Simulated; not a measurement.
A plane-wave DFT run (scalar-relativistic PAW potentials unless the input names others): input and command.

```yaml
crystal:
  lattice:
    - [3.5062596291, 0.0, 0.0]
    - [0.0, 3.5062596291, 0.0]
    - [0.0, 0.0, 3.5062596291]
  atoms:
    - { symbol: Si, position: [0.0, 0.0, 0.0] }
    - { symbol: Ni, position: [0.0, 0.6247768409, 0.5] }
    - { symbol: Ni, position: [0.5, 0.1247768409, 0.5] }
    - { symbol: Ni, position: [0.5, 0.6247768409, 0.0] }
basis:
  ecutwfc: 420
kpoints:
  mp_grid: { grid: [14, 14, 14] }
hamiltonian:
  xc: pbe
scf:
  occupations: { method: gaussian, width: 0.15 }
  max_iter: 100
output:
  forces: true
  eigenvalues: true
  stress: true
magnetization:
  spin_polarized: many
```

```bash
dft run input.yaml --threads 1 --pin off --max-ram 2560MiB --backend cpu --events-out ev --progress --plain --runs-dir out
```

**Question.** Will this input run?

**Answer.** The program refuses it, because of a value of the wrong type (magnetization.spin_polarized: not typed → "many"). Without that key it is accepted.

Abridged log:
```
Error: YAML parse error: error: line 25 column 19: invalid boolean (strict mode expects true/false)
  --> <input>:25:19
   |
23 |   stress: true
24 | magnetization:
25 |   spin_polarized: many
   |                   ^ invalid boolean (strict mode expects true/false)
```